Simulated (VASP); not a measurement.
# GaSb (F-43m) in VASP: a series of runs

The runs below take GaSb through single point, with PBE+D4, PBE.

Program: VASP 6.6.1. These are calculated values, not measurements. Logs are shortened: lines on timing, memory, paths and dates and some standing lists are left out, and cuts for length are marked.

**The experiment to reproduce.**

From a printed reference work, data compilation, for a bulk crystal of GaSb at 4.2 K: band gap 0.811 eV (direct).

The results are compared with them further down.

## Step 1: The cell of the first run

Symmetry: F-43m, No. 216, cubic system. Conventional cell: a = 6.109 Å, b = 6.109 Å, c = 6.109 Å, α = 90.00°, β = 90.00°, γ = 90.00°. Sb (site symmetry -43m) has 4 Ga at 2.65 Å within 3.5 Å. Ga (site symmetry -43m) has 4 Sb at 2.65 Å within 3.5 Å.

## Step 2: Single point, PBE+D4

Input file INCAR:

```
PREC = Accurate ; ENCUT = 520
EDIFF = 1E-6 ; ISMEAR = -1
SIGMA = 0.05 ; LREAL = F
LASPH = T ; NELM = 100
ALGO = Normal ; ISIF = 2
LWAVE = F ; LCHARG = F
GGA = PE ; IVDW = 13
NBANDS = 16
```

Input file KPOINTS:

```
Automatic mesh
0
Gamma
  8 8 8
```

Input file POSCAR:

```
GaSb
1.0
    0.0000000000      3.0546878670      3.0546878670
    3.0546878670      0.0000000000      3.0546878670
    3.0546878670      3.0546878670      0.0000000000
Sb Ga
1 1
Direct
    0.7500000000      0.7500000000      0.7500000000
    0.0000000000      0.0000000000      0.0000000000
```

Potentials or basis: VASP PAW PBE potentials, release 64 (Sb, Ga_d).

Command:

```console
$ cat potpaw_PBE.64/Sb/POTCAR potpaw_PBE.64/Ga_d/POTCAR > POTCAR
$ mpirun -np 1 vasp_std > vasp.out
```

OUTCAR:

```text
PREC = Accurate
   ENCUT = 520
   EDIFF = 1E-6
   ISMEAR = -1
   LREAL = F
   LASPH = T
   NELM = 100
   ISIF = 2
   GGA = PE
   IVDW = 13

 ion  position               nearest neighbor table
   1  0.750  0.750  0.750-   2 2.65   2 2.65   2 2.65   2 2.65
   2  0.000  0.000  0.000-   1 2.65   1 2.65   1 2.65   1 2.65

  LATTYP: Found a face centered cubic cell.
 ALAT       =     6.1093757340

  Lattice vectors:

 A1 = (   0.0000000000,   3.0546878670,   3.0546878670)
 A2 = (   3.0546878670,   0.0000000000,   3.0546878670)
 A3 = (   3.0546878670,   3.0546878670,   0.0000000000)

Analysis of symmetry for initial positions (statically):
=====================================================================
 Subroutine PRICEL returns:
 Original cell was already a primitive cell.

 Routine SETGRP: Setting up the symmetry group for a
 face centered cubic supercell.

 Subroutine GETGRP returns: Found 24 space group operations
 (whereof 24 operations were pure point group operations)
 out of a pool of 48 trial point group operations.

The static configuration has the point symmetry T_d .

Analysis of symmetry for dynamics (positions and initial velocities):
=====================================================================
 Subroutine PRICEL returns:
 Original cell was already a primitive cell.

 Routine SETGRP: Setting up the symmetry group for a
 face centered cubic supercell.

 Subroutine GETGRP returns: Found 24 space group operations
 (whereof 24 operations were pure point group operations)
 out of a pool of 48 trial point group operations.

The dynamic configuration has the point symmetry T_d .

 Subroutine INISYM returns: Found 24 space group operations
 (whereof 24 operations are pure point group operations),
 and found     1 'primitive' translations

----------------------------------------------------------------------------------------

                                     Primitive cell

  volume of cell :      57.0073

  direct lattice vectors                    reciprocal lattice vectors
     0.000000000  3.054687867  3.054687867    -0.163682845  0.163682845  0.163682845
     3.054687867  0.000000000  3.054687867     0.163682845 -0.163682845  0.163682845
     3.054687867  3.054687867  0.000000000     0.163682845  0.163682845 -0.163682845

  length of vectors
     4.319981010  4.319981010  4.319981010     0.283507003  0.283507003  0.283507003

  position of ions in fractional coordinates (direct lattice)
     0.750000000  0.750000000  0.750000000
     0.000000000  0.000000000  0.000000000

  ion indices of the primitive-cell ions
   primitive index   ion index
                 1           1
                 2           2

----------------------------------------------------------------------------------------

 KPOINTS: Automatic mesh

Automatic generation of k-mesh.
 Grid dimensions read from file:
 generate k-points for:    8    8    8

 Generating k-lattice:

  Cartesian coordinates                     Fractional coordinates (reciprocal lattice)
    -0.020460356  0.020460356  0.020460356     0.125000000  0.000000000  0.000000000
     0.020460356 -0.020460356  0.020460356     0.000000000  0.125000000  0.000000000
     0.020460356  0.020460356 -0.020460356     0.000000000  0.000000000  0.125000000

  Length of vectors
     0.035438375  0.035438375  0.035438375

  Shift w.r.t. Gamma in fractional coordinates (k-lattice)
     0.000000000  0.000000000  0.000000000

 Subroutine IBZKPT returns following result:
 ===========================================

 Found     29 irreducible k-points:

 Following reciprocal coordinates:
            Coordinates               Weight
  0.000000  0.000000  0.000000      1.000000
  0.125000  0.000000  0.000000      8.000000
  0.250000  0.000000  0.000000      8.000000
  0.375000  0.000000  0.000000      8.000000
  0.500000  0.000000  0.000000      4.000000
  0.125000  0.125000  0.000000      6.000000
[... 16 lines left out ...]
  0.500000  0.250000  0.125000     48.000000
 -0.375000  0.250000  0.125000     24.000000
 [... further k-points ...]
   k-points           NKPTS =     29   k-points in BZ     NKDIM =     29   number of bands    NBANDS=     16
   number of dos      NEDOS =    301   number of ions     NIONS =      2
   total plane-waves  NPLWV =  32768
   dimension x,y,z NGX =    32 NGY =   32 NGZ =   32
   dimension x,y,z NGXF=    64 NGYF=   64 NGZF=   64
   ions per type =               1   1
   NGX,Y,Z   is equivalent  to a cutoff of  12.31, 12.31, 12.31 a.u.
   NGXF,Y,Z  is equivalent  to a cutoff of  24.63, 24.63, 24.63 a.u.
 SYSTEM =  unknown system
   PREC   = accura    normal or accurate (medium, high low for compatibility)
   ISTART =      0    job   : 0-new  1-cont  2-samecut
   ICHARG =      2    charge: 1-file 2-atom 10-const
   ISPIN  =      1    spin polarized calculation?
   LNONCOLLINEAR =      F non collinear calculations
   LSORBIT =      F    spin-orbit coupling
   LASPH  =      T    aspherical Exc in radial PAW
   ENCUT  =  520.0 eV  38.22 Ry    6.18 a.u.   8.03  8.03  8.03*2*pi/ulx,y,z
   NELM   =    100;   NELMIN=  2; NELMDL= -5     # of ELM steps
   EDIFF  = 0.1E-05   stopping-criterion for ELM
   LREAL  =      F    real-space projection
   EDIFFG = 0.1E-04   stopping-criterion for IOM
   NSW    =      0    number of steps for IOM
   IBRION =     -1    ionic relax: 0-MD 1-quasi-New 2-CG
   NFREE  =      0    steps in history (QN), initial steepest desc. (CG)
   ISIF   =      2    stress and relaxation
   ISYM   =      2    0-nonsym 1-usesym 2-fastsym
   POTIM  = 0.5000    time-step for ionic-motion
   TEBEG  =    0.0;   TEEND  =   0.0 temperature during run
   PSTRESS=    0.0 pullay stress
   NELECT =      18.0000    total number of electrons
   NUPDOWN=      -1.0000    fix difference up-down
   EMIN   =  10.00;   EMAX   =-10.00  energy-range for DOS
   EFERMI =   0.00;   METHOD = LEGACY
   ISMEAR =    -1;   SIGMA  =   0.05  broadening in eV -4-tet -1-fermi 0-gaus
   EFERMI_NEDOS =   21; number of points for ismear=-14 and -15
   IALGO  =     38    algorithm
   IMIX   =      4    mixing-type and parameters
     AMIX     =   0.40;   BMIX     =  1.00
     AMIX_MAG =   1.60;   BMIX_MAG =  1.00
  volume/ion in A,a.u.               =      28.50       192.35
  Fermi-wavevector in a.u.,A,eV,Ry     =   1.114779  2.106627 16.908402  1.242732
  Thomas-Fermi vector in A             =   2.251377
   LORBIT       =      0    0 simple, 1 ext, 2 COOP (PROOUT), +10 PAW based schemes
   GGA     = PE    functional components
   LHFCALC =     F    Hartree Fock is set to
   AEXX    =    0.0000 exact exchange contribution
   IVDW    =    13    specifies the selected vdW correction
   LEPSILON=     F    determine dielectric tensor
   LRPA    =     F    only Hartree local field effects (RPA)
 non-spin polarized calculation
  energy-cutoff  :      520.00
  volume of cell :       57.01
 maximum number of plane-waves:      1572
   NGX = 17   NGY = 17   NGZ = 17

 number of electron      17.9999985 magnetization

 Free energy of the ion-electron system (eV)
  ---------------------------------------------------
  ext. energy  EPLUGINS =         0.00000000
  ---------------------------------------------------
  free energy    TOTEN  =        -7.34233927 eV

  energy without entropy =       -7.34188018  energy(sigma->0) =       -7.34210972

 E-fermi :   4.9914     XC(G=0):  -9.1068

 val. band max:        4.9809305965   @ k =   0.0000   0.0000   0.0000
 cond. band min:       5.3264031113   @ k =   0.5000   0.0000   0.0000
 fundamental gap:      0.3454725148
 Fermi energy:         4.9914356383

 k-point     1 :       0.0000    0.0000    0.0000
  band No.  band energies     occupation
      1     -10.1292      2.00000
      2     -10.1292      2.00000
      3     -10.1292      2.00000
      4     -10.0789      2.00000
      5     -10.0789      2.00000
      6      -6.5913      2.00000
[... 8 lines left out ...]
     15      13.5142      0.00000
     16      13.5142      0.00000

 k-point     2 :       0.1250    0.0000    0.0000
  band No.  band energies     occupation
      1     -10.1334      2.00000
      2     -10.1274      2.00000
      3     -10.1274      2.00000
      4     -10.0791      2.00000
      5     -10.0791      2.00000
      6      -6.4305      2.00000
[... 8 lines left out ...]
     15      12.7151      0.00000
     16      12.7151      0.00000

 k-point     3 :       0.2500    0.0000    0.0000
  band No.  band energies     occupation
      1     -10.1435      2.00000
      2     -10.1232      2.00000
      3     -10.1232      2.00000
      4     -10.0793      2.00000
      5     -10.0793      2.00000
      6      -5.9725      2.00000
[... 8 lines left out ...]
     15      12.5008      0.00000
     16      12.5008      0.00000

 k-point     4 :       0.3750    0.0000    0.0000
  band No.  band energies     occupation
      1     -10.1533      2.00000
      2     -10.1196      2.00000
      3     -10.1196      2.00000
      4     -10.0789      2.00000
      5     -10.0789      2.00000
      6      -5.3365      2.00000
[... 8 lines left out ...]
     15      13.4613      0.00000
     16      13.4613      0.00000
[... 324 lines left out ...]
 k-point    22 :       0.3750    0.2500    0.1250
  band No.  band energies     occupation
      1     -10.1534      2.00000
      2     -10.1184      2.00000
      3     -10.1170      2.00000
      4     -10.0829      2.00000
      5     -10.0775      2.00000
      6      -5.5727      2.00000
[... 8 lines left out ...]
     15      13.9998      0.00000
     16      14.2232      0.00000

 k-point    23 :       0.5000    0.2500    0.1250
  band No.  band energies     occupation
      1     -10.1599      2.00000
      2     -10.1159      2.00000
      3     -10.1135      2.00000
      4     -10.0828      2.00000
      5     -10.0780      2.00000
      6      -4.9629      2.00000
[... 8 lines left out ...]
     15      13.6932      0.00000
     16      15.0997      0.00000

 k-point    24 :      -0.3750    0.2500    0.1250
  band No.  band energies     occupation
      1     -10.1624      2.00000
      2     -10.1152      2.00000
      3     -10.1122      2.00000
      4     -10.0820      2.00000
      5     -10.0787      2.00000
      6      -4.5996      2.00000
[... 8 lines left out ...]
     15      14.5797      0.00000
     16      15.1029      0.00000

 [... further k-points ...]

------------------------ aborting loop because EDIFF is reached ----------------------------------------

  DFT-D4 for vdW energy calculation

  Edisp (eV):   -0.84954

  FORCE on cell =-STRESS in cart. coord.  units (eV):
  Direction    XX          YY          ZZ          XY          YZ          ZX
  --------------------------------------------------------------------------------------
  -------------------------------------------------------------------------------------
  Total       0.04228     0.04228     0.04228    -0.00000     0.00000     0.00000
  in kB       1.18821     1.18821     1.18821    -0.00000     0.00000     0.00000
  external pressure =        1.19 kB  Pullay stress =        0.00 kB

 VOLUME and BASIS-vectors are now :
 -----------------------------------------------------------------------------
  energy-cutoff  :      520.00
  volume of cell :       57.01
      direct lattice vectors                 reciprocal lattice vectors
     0.000000000  3.054687867  3.054687867    -0.163682845  0.163682845  0.163682845
     3.054687867  0.000000000  3.054687867     0.163682845 -0.163682845  0.163682845
     3.054687867  3.054687867  0.000000000     0.163682845  0.163682845 -0.163682845

 POSITION                                       TOTAL-FORCE (eV/Angst)
 -----------------------------------------------------------------------------------
      4.58203      4.58203      4.58203        -0.000000     -0.000000     -0.000000
      0.00000      0.00000      0.00000         0.000000      0.000000      0.000000
 -----------------------------------------------------------------------------------
    total drift:                               -0.000002     -0.000002     -0.000002

  FREE ENERGIE OF THE ION-ELECTRON SYSTEM (eV)
  ---------------------------------------------------
  free  energy   TOTEN  =        -8.1918805002 eV

  energy  without entropy=       -8.1914214027  energy(sigma->0) =       -8.19165095
```

Wall time 33 s (1 thread of AMD EPYC 7R13, shared host); peak memory 0.16 GiB.

What came out:

```yaml
Free_energy: -8.1919 eV
Pressure: 0.1 GPa
Dispersion_energy_per_atom: -0.425 eV
```

Caveat: spin-orbit coupling is left out, which moves the levels of the heavy elements; pairwise dispersion overbinds metals, which lowers pressure and volume.

(Continued in part 2 of 2.)
